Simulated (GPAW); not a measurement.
Crystal: SiO2.

```xyz
6
Lattice="-2.4773 2.4773 3.6557 2.4773 -2.4773 3.6557 2.4773 2.4773 -3.6557" Properties=species:S:1:pos:R:3 pbc="T T T"
Si    0.0000    2.4773    1.8278
Si    0.0000    0.0000    0.0000
O    -0.4795    3.7159    0.9139
O    -1.2386    1.9978    2.7418
O     1.2386    2.9568    2.7418
O     0.4795    1.2386    0.9139
```

The cell comes from a database or a generator and needn't be the stable form of this composition.

```yaml
Program: GPAW 26.7.0
Task: relaxation of cell and atoms
Functional: PBE
Potentials_or_basis: GPAW PAW data sets (gpaw-data 1.2.1)
Cutoff: 800 eV
Basis: pw
k_mesh: 5 × 5 × 5
Occupations: fermi-dirac, width 0.05 eV
Spin: no spin polarisation
```

At the start: pressure 7.4 GPa; volume 14.96 Å³/atom.

**Question.** How do energy, volume and symmetry change on relaxing?

**Answer.** Over 10 steps the energy falls by 15.6 meV/atom and the volume is 15.49 Å³/atom (+3.6 %); space group I-42d (No. 122, to 0.05 Å).

The path:
| step | energy change (eV) | largest force (eV/Å) | pressure (GPa) | volume (Å³) |
| --- | --- | --- | --- | --- |
| 1 | 0.0000 | 0.5086 | 7.45 | 89.74 |
| 2 | -0.0322 | 0.4064 | 5.94 | 90.19 |
| 3 | -0.0915 | 0.0087 | 0.25 | 92.01 |
| 4 | -0.0916 | 0.0154 | 0.16 | 92.05 |
| 5 | -0.0917 | 0.0213 | 0.08 | 92.11 |
| 6 | -0.0920 | 0.0295 | -0.07 | 92.26 |
| 7 | -0.0924 | 0.0337 | -0.21 | 92.52 |
| 8 | -0.0930 | 0.0268 | -0.24 | 92.81 |
| 9 | -0.0933 | 0.0120 | -0.12 | 92.95 |
| 10 | -0.0933 | 0.0029 | -0.01 | 92.93 |

Final structure:
```yaml
crystal:
  lattice:
    - [-2.50346, 2.50346, 3.70687]
    - [2.50346, -2.50346, 3.70687]
    - [2.50346, 2.50346, -3.70687]
  atoms:
    - { symbol: Si, position: [0.75000, 0.25000, 0.50000] }
    - { symbol: Si, position: [0.00000, 0.00000, 0.00000] }
    - { symbol: O, position: [0.87500, 0.02425, 0.64925] }
    - { symbol: O, position: [0.77425, 0.12500, 0.14925] }
    - { symbol: O, position: [0.97575, 0.62500, 0.85075] }
    - { symbol: O, position: [0.37500, 0.22575, 0.35075] }
```

Caveat: the k mesh is coarse; the real-space grid changes only in steps as the cell moves.

Cost: the PBE cell relaxation behind this (6 atoms in its input) took 9.6 min of wall time on one thread of Arm Neoverse V2. The host was shared, so the time is rough.
